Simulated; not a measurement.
## Could InPt3 exist in this structure?

Plane-wave DFT with scalar-relativistic PAW potentials. The crystal relaxes under PBE to Pm-3m with a = 4.049 Å, 16.60 Å³/atom. No spin polarisation.

```
In Pt
1.0
     4.04902    0.00000    0.00000
     0.00000    4.04902    0.00000
     0.00000    0.00000    4.04902
In Pt
1 3
Cartesian
  0.0000 0.0000 0.0000
  2.0245 2.0245 0.0000
  0.0000 2.0245 2.0245
  2.0245 0.0000 2.0245
```

Problem. Test it against the elements, against displacements at the zone centre and against strain.

Solution.
- Energy over the elements: -0.352 eV/atom (PBE, standard states in the same functional, gases uncorrected)
- Optical modes at Γ: all 9 real, 105 to 191 cm⁻¹ (LDA, no gap at this level, so no LO-TO term)
- Least eigenvalue of the elastic tensor: 101 GPa (LDA, smearing 0.15 eV on a cell relaxed with it; where the run has no gap this value hangs on mesh and smearing)

It passes all three tests. So it is a local minimum against everything tried and bound against the elements. Modes at other wave vectors, other structures and decomposition into other compounds weren't tested here. The modes and the tensor belong to cells relaxed at their own level (15.60 Å³/atom for the tensor), not to the cell shown; modes and shear constants soften as a cell grows, so the larger cell shown may fail a test that the smaller one passes.

Spin-orbit coupling is left out, which matters for the bands of heavy elements.

Cost: 7 timed runs behind this took 3.8 s to 2.1 min of wall time each (median 16 s), on 1 to 4 threads of various Arm Neoverse and Intel Xeon processors (where recorded). Among them: PBE cell relaxation (4 atoms), 16 s on one thread; LDA elastic-constant run (4 atoms), 1.8 min on one thread; LDA phonon run, 2.1 min on one thread. This isn't a like-for-like benchmark. Some hosts were shared with other jobs. The program was a development build.
